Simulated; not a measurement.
MnAu (P4/mmm); spiral at q = 0.

```xyz
2
Lattice="3.1887 0.0000 0.0000 0.0000 3.1887 0.0000 0.0000 0.0000 3.3099" Properties=species:S:1:pos:R:3 pbc="T T T"
Mn    1.5944    1.5944    1.6549
Au    0.0000    0.0000    0.0000
```

The source of the geometry is a structure from the Materials Project; atoms and cell stay fixed.

Settings: PBE, 12×12×12 k mesh, Fermi–Dirac smearing of 0.03 eV. PAW means the program on its default frozen-core files. Site moments are integrated in spheres about the atoms. Start moments (μB): Mn1 4.

Iteration by iteration:

```json
{"iteration": "1", "Harris–Foulkes energy less the last (meV)": "-19950.358", "density residual (eV)": "2.8e+02", "∫|m| (μB)": "0.6202"}
{"iteration": "2", "Harris–Foulkes energy less the last (meV)": "-69837.865", "density residual (eV)": "3.0e+02", "∫|m| (μB)": "0.6048"}
{"iteration": "3", "Harris–Foulkes energy less the last (meV)": "-6373.398", "density residual (eV)": "4.7e+01", "∫|m| (μB)": "2.0902"}
{"iteration": "4", "Harris–Foulkes energy less the last (meV)": "201.953", "density residual (eV)": "4.6e+00", "∫|m| (μB)": "3.4072"}
{"iteration": "5", "Harris–Foulkes energy less the last (meV)": "341.425", "density residual (eV)": "2.8e+00", "∫|m| (μB)": "3.8255"}
{"iteration": "6", "Harris–Foulkes energy less the last (meV)": "583.025", "density residual (eV)": "4.5e-02", "∫|m| (μB)": "4.0285"}
{"iteration": "7", "Harris–Foulkes energy less the last (meV)": "315.369", "density residual (eV)": "1.7e-02", "∫|m| (μB)": "4.0741"}
{"iteration": "8", "Harris–Foulkes energy less the last (meV)": "-425.066", "density residual (eV)": "2.4e+00", "∫|m| (μB)": "4.2309"}
{"iteration": "9", "Harris–Foulkes energy less the last (meV)": "10.274", "density residual (eV)": "3.9e-03", "∫|m| (μB)": "4.2628"}
{"iteration": "10", "Harris–Foulkes energy less the last (meV)": "4.194", "density residual (eV)": "3.2e-03", "∫|m| (μB)": "4.3251"}
{"iteration": "11", "Harris–Foulkes energy less the last (meV)": "-0.011", "density residual (eV)": "5.9e-04", "∫|m| (μB)": "4.3266"}
{"iteration": "12", "Harris–Foulkes energy less the last (meV)": "0.008", "density residual (eV)": "2.4e-06", "∫|m| (μB)": "4.3260"}
{"iteration": "13", "Harris–Foulkes energy less the last (meV)": "0.000", "density residual (eV)": "1.4e-07", "∫|m| (μB)": "4.3275"}
{"iteration": "14", "Harris–Foulkes energy less the last (meV)": "0.000", "density residual (eV)": "1.3e-08", "∫|m| (μB)": "4.3273"}
{"iteration": "15", "Harris–Foulkes energy less the last (meV)": "0.000", "density residual (eV)": "7.7e-10", "∫|m| (μB)": "4.3273"}
```

Site moments (μB): Mn1 3.99, Au2 0.10. Cell moment 4.18 μB in the turning frame.

The runs typed with the search for lower states off end where their start leads. Spin–orbit coupling is left out although heavy atoms are present. The magnetic state is the one that this cell and start allow. It needn't be the compound's measured order, which may need a larger cell or be absent.

The run behind this (2 atoms in its input) took 83 s (wall time) on 2 threads of Arm Neoverse V1, with a peak memory of 0.68 GiB. Command: `dft run input.yaml --threads 2 --pin off --max-ram 5120MiB --backend cpu --events-out ev --progress --plain --runs-dir out`. The host was shared, so the time is rough. The program was a development build.
